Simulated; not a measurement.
The cell is AlBO3 (R-3c) from a database structure; cell and atoms were relaxed with r2SCAN. It is trigonal, R-3c (No. 167); a = 4.465 Å, c = 13.752 Å in the conventional setting, 7.91 Å³ an atom. Al is surrounded by 6 O at 1.92 Å; B is surrounded by 3 O at 1.38 Å; O is surrounded by 1 B at 1.38 Å and 2 Al at 1.92 Å.

```cif
data_structure
_symmetry_space_group_name_H-M 'R-3c:H'
_symmetry_Int_Tables_number 167
_cell_length_a 4.4647
_cell_length_b 4.4647
_cell_length_c 13.7516
_cell_angle_alpha 90.000
_cell_angle_beta 90.000
_cell_angle_gamma 120.000
_cell_volume 237.39
loop_
_atom_site_label
_atom_site_type_symbol
_atom_site_symmetry_multiplicity
_atom_site_Wyckoff_symbol
_atom_site_fract_x
_atom_site_fract_y
_atom_site_fract_z
_atom_site_occupancy
Al1 Al 6 b 0.66667 0.33333 0.33333 1
B1 B 6 a 0.00000 0.00000 0.25000 1
O1 O 18 e 0.00000 0.69149 0.25000 1
```

4 runs of a PAW code on this cell differ in the functional (and in the settings that go with it). Levels are in eV from each run's valence top; v1 is the last filled band, c1 the first empty one.

Run A, mean stress -1.1 GPa (compression positive):
```tsv
point	v2	v1	c1	c2
Γ	0.00	0.00	8.20	8.47
T	-0.67	-0.67	8.56	8.56
H₂	-0.49	-0.49	9.35	9.35
L	-0.32	-0.32	8.98	8.98
S₀	-0.53	-0.32	9.31	9.39
F	-0.80	-0.55	8.93	10.15
```

Run B, mean stress -1.1 GPa (compression positive):
```tsv
point	v2	v1	c1	c2
Γ	0.00	0.00	8.98	9.24
T	-0.68	-0.68	9.34	9.34
H₂	-0.49	-0.49	10.14	10.14
L	-0.32	-0.32	9.77	9.77
S₀	-0.54	-0.32	10.10	10.18
F	-0.81	-0.55	9.71	10.95
```

Run C, mean stress 0.0 GPa (compression positive):
```tsv
point	v2	v1	c1	c2
Γ	0.00	0.00	7.06	7.40
T	-0.65	-0.65	7.46	7.46
H₂	-0.45	-0.45	8.18	8.18
L	-0.29	-0.29	7.85	7.85
S₀	-0.49	-0.29	8.14	8.23
F	-0.78	-0.51	7.77	8.93
```

Run D, mean stress +7.0 GPa (compression positive):
```tsv
point	v2	v1	c1	c2
Γ	0.00	0.00	6.20	6.51
T	-0.65	-0.65	6.53	6.53
H₂	-0.46	-0.46	7.27	7.27
L	-0.29	-0.29	6.94	6.94
S₀	-0.49	-0.29	7.24	7.32
F	-0.78	-0.50	6.89	8.00
```

**Question.** Match the runs to PBE, r2SCAN, HSE06, PBE0.

**Answer.** A is HSE06, B is PBE0, C is r2SCAN, D is PBE. In order of the gap: PBE 5.96, r2SCAN 6.85, HSE06 7.94, PBE0 8.72 eV. The stress vanishes for r2SCAN, which relaxed the cell.

Spin-unpolarised throughout; all numbers are computed.

The program warns that its thresholds are loose for a hybrid's stress.

The meshes of the hybrids are coarse, so their gaps aren't converged to the digits shown.

Wall time of the runs with 10 atoms in the input: PBE band structure, 8.8 s; r2SCAN single point, 16 s; PBE relaxation, 34 s; r2SCAN relaxation, 55 s; PBE0 single point, 2.5 min; HSE06 single point, 3.1 min. They ran on 4 threads of Intel Xeon at 2.5 GHz (Skylake/Cascade Lake). Launch command: `dft run input.yaml --threads 4 --pin off --max-ram 6451MiB --backend cpu --events-out ev --progress --plain --runs-dir out`. The times give a sense of scale, and aren't a controlled comparison. The hosts were shared, and the program was a development build.
